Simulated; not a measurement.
The cell is In2Te3 (Imm2) from a database of computed structures; cell and atoms were relaxed with r2SCAN. The symmetry is Imm2 (No. 44, orthorhombic); conventional cell a = 4.420 Å, b = 13.323 Å, c = 6.348 Å, 37.38 Å³ an atom. In has 4 Te at 2.74–2.86 Å; Te has 3 In at 2.84–2.86 Å; Te has 2 In at 2.74 Å.

```
In Te
1.0
    -2.21014    6.66157    3.17377
     2.21014   -6.66157    3.17377
     2.21014    6.66157   -3.17377
In Te
2 3
Direct
  0.39988 0.23969 0.16019
  0.07950 0.23969 0.83981
  0.67845 0.02565 0.65280
  0.96949 0.96949 0.00000
  0.37284 0.02565 0.34720
```

5 runs of the program on this cell differ in the functional (and in the settings that go with it). Levels are in eV from each run's valence top; v1 is the last filled band, c1 the first empty one.

Run A, mean stress -0.3 GPa (compression positive):
```
point     v5     v3     v1    c1    c2    c3
    Γ  -2.44  -0.70  -0.06  1.54  3.18  4.23
    X  -2.75  -1.87   0.00  2.22  2.80  2.88
   F₀  -2.86  -2.43  -1.62  2.23  2.79  3.31
   Λ₀  -2.34  -1.52  -0.31  1.85  2.36  3.42
```

Run B, mean stress -0.2 GPa (compression positive):
```
point     v5     v3     v1    c1    c2    c3
    Γ  -2.42  -0.73  -0.06  0.92  2.50  3.55
    X  -2.72  -1.85   0.00  1.55  2.11  2.21
   F₀  -2.81  -2.41  -1.61  1.56  2.11  2.64
   Λ₀  -2.33  -1.53  -0.30  1.21  1.70  2.75
```

Run C, mean stress 0.0 GPa (compression positive):
```
point     v5     v3     v1    c1    c2    c3
    Γ  -2.42  -0.79  -0.07  0.56  2.05  3.11
    X  -2.66  -1.87   0.00  1.11  1.65  1.82
   F₀  -2.71  -2.39  -1.62  1.12  1.65  2.24
   Λ₀  -2.33  -1.54  -0.28  0.80  1.26  2.36
```

Run D, mean stress -2.1 GPa (compression positive):
```
point     v5     v3     v1    c1    c2    c3
    Γ  -2.33  -0.76  -0.07  0.01  1.64  2.69
    X  -2.59  -1.86   0.00  0.73  1.23  1.41
   F₀  -2.67  -2.37  -1.58  0.75  1.26  1.84
   Λ₀  -2.25  -1.51  -0.28  0.34  0.86  1.92
```

Run E, mean stress +1.1 GPa (compression positive):
```
point     v5     v3     v1    c1    c2    c3
    Γ  -2.32  -0.76  -0.07  0.19  1.75  2.79
    X  -2.58  -1.83   0.00  0.85  1.34  1.54
   F₀  -2.64  -2.34  -1.57  0.86  1.37  1.97
   Λ₀  -2.24  -1.50  -0.27  0.49  0.98  2.05
```

Question: Match the runs to LDA, PBE, r2SCAN, HSE06, PBE0.

Answer: A is PBE0, B is HSE06, C is r2SCAN, D is LDA, E is PBE. In order of the gap: LDA 0.01, PBE 0.19, r2SCAN 0.56, HSE06 0.92, PBE0 1.54 eV.

No spin polarisation and no zero-point or thermal motion.

No spin-orbit coupling is included; it can move band edges with weight on the heavy atoms by tenths of an eV.

The program warns that its thresholds are loose for a hybrid's stress.

Gaps or overlaps of about a tenth of an eV are at the limit of these meshes: between the points read a gap can be smaller or closed.

Wall time of the runs with 5 atoms in the input: LDA single point, 50 s on 2 threads; PBE band structure, 55 s on 2 threads; PBE relaxation, 62 s on 2 threads; r2SCAN single point, 83 s on 2 threads; r2SCAN relaxation, 2.3 min on 2 threads; HSE06 single point, 4 min on one NVIDIA H100 GPU, with 2 threads; PBE0 single point, 4.1 min on one NVIDIA H100 GPU, with 2 threads. They ran on 2 threads of AMD EPYC 7R13 (Zen 3), plus one NVIDIA H100 GPU for 2 of the runs. Each time covers all that its run computed. The hosts were shared, and the program was a development build.
